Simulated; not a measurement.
# Collinear states of MnGa4

Theory: DFT r2SCAN, scalar-relativistic, plane waves, PAW.

```yaml
crystal:
  lattice:
    - [-2.77186, 2.77186, 2.77186]
    - [2.77186, -2.77186, 2.77186]
    - [2.77186, 2.77186, -2.77186]
  atoms:
    - { symbol: Mn, position: [0.00000, 0.00000, 0.00000] }
    - { symbol: Ga, position: [0.00000, 0.00000, 0.50000] }
    - { symbol: Ga, position: [0.00000, 0.50000, 0.00000] }
    - { symbol: Ga, position: [0.50000, 0.00000, 0.00000] }
    - { symbol: Ga, position: [0.50000, 0.50000, 0.50000] }
```

```
plane-wave cutoff                               : 500 eV
Γ-centred k-mesh                                : 10×10×10
occupation rule                                 : Gaussian smearing, 0.1 eV
list of starting moments (μB, in atom order)    : 4 0 0 0 0
check for lower electronic states after the SCF : off
```

Each order was relaxed in cell and atoms. r2SCAN tends to overstate moments in metals, so a weak moment here may be absent in the real material. Site moments are spin moments in atom-centred spheres that scale with the neighbour distance. The states are those that the runs reached from these starts; a lower one can exist. No antiferromagnetic start is among these.

Starts tried: no spin; ferromagnetic. Which state comes out lowest, and what are the moments?

Of the states reached here, with no antiferromagnetic start among them, the lowest is ferromagnetic, reached from the start “ferromagnetic”, with site moments (μB) Mn +1.15.

```json
{"start": "no spin", "ends": "non-magnetic", "energy above lowest (meV/atom)": "28.2", "site moments (μB)": "none over 0.05", "gap on mesh (eV)": "metal", "volume (Å³/atom)": "16.87"}
{"start": "ferromagnetic", "ends": "ferromagnetic", "energy above lowest (meV/atom)": "0.00", "site moments (μB)": "Mn +1.15", "gap on mesh (eV)": "metal", "volume (Å³/atom)": "17.06"}
```

Cost: 2 runs of about 7.3 core-minutes in all, on Intel Xeon Processor @ 2.50GHz (Skylake/Cascade Lake) (shared hosts).